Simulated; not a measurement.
**SnS₂ — ³³S NMR of the central transition**

Cell: a structure deposited in the COD whose atoms were relaxed with PBE, the cell held.

```
CELL_PARAMETERS angstrom
3.63900 0.00000 0.00000
-1.81950 3.15147 0.00000
0.00000 0.00000 5.86800
ATOMIC_POSITIONS crystal
Sn 0.00000 0.00000 0.00000
S 0.33333 0.66667 0.25356
S 0.66667 0.33333 0.74644
```

Atoms are numbered from 1 in the order listed; like atoms form one site, named after its first atom.

All values are calculated (DFT, PBE, plane waves and PAW, scalar-relativistic, 420 eV cutoff, Γ-centred 9×9×5 k-points, Fermi–Dirac smearing 0.02 eV), not measured.

³³S has I = 3/2 and Q = -69.40 mb (Pyykkö 2018); at 7.05 T its Larmor frequency is ν₀ = 23.1 MHz. Only the quadrupole interaction is simulated: positions count from each site's isotropic chemical shift, and shift anisotropy, dipolar and J coupling are left out.

Simulated pattern of one S site (static powder, Gaussian broadening 8 kHz):

```tsv
offset (kHz)	height
-164.5	1
-153.1	86
-141.7	100
-130.2	63
-118.8	51
-107.4	45
-96.0	40
-84.5	38
-73.1	36
-61.7	35
-50.2	33
-38.8	33
-27.4	33
-16.0	32
-4.5	32
6.9	26
18.3	27
29.8	29
41.2	31
52.6	36
64.0	44
75.5	71
86.9	61
98.3	0
```

(1) Which |C_Q| and η does the pattern imply?

Results:

(1) The pattern spans 236 kHz before broadening and its centre of gravity is at -45.4 kHz, which fixes P_Q; the places of the horns and steps fix η. That gives P_Q = 6.47 MHz, |C_Q| = 6.47 MHz and η = 0.00. The sign of C_Q can't be read from the pattern.

An axis of threefold or higher order runs through S, so V_zz lies along it and η is zero.

Without spin–orbit coupling (the program notes it for Sn) the gradients can shift by some per cent, and by up to a factor of two, as the program warns.

The relaxation (3 steps) took 10 s of wall time (10 s of CPU time) and 0.41 GiB at its peak, on 1 thread of Arm Neoverse V1 (aarch64; 8 cores open to the job, memory cap 3.0 GiB, no GPU), a shared host with a load of 0.1 a core.
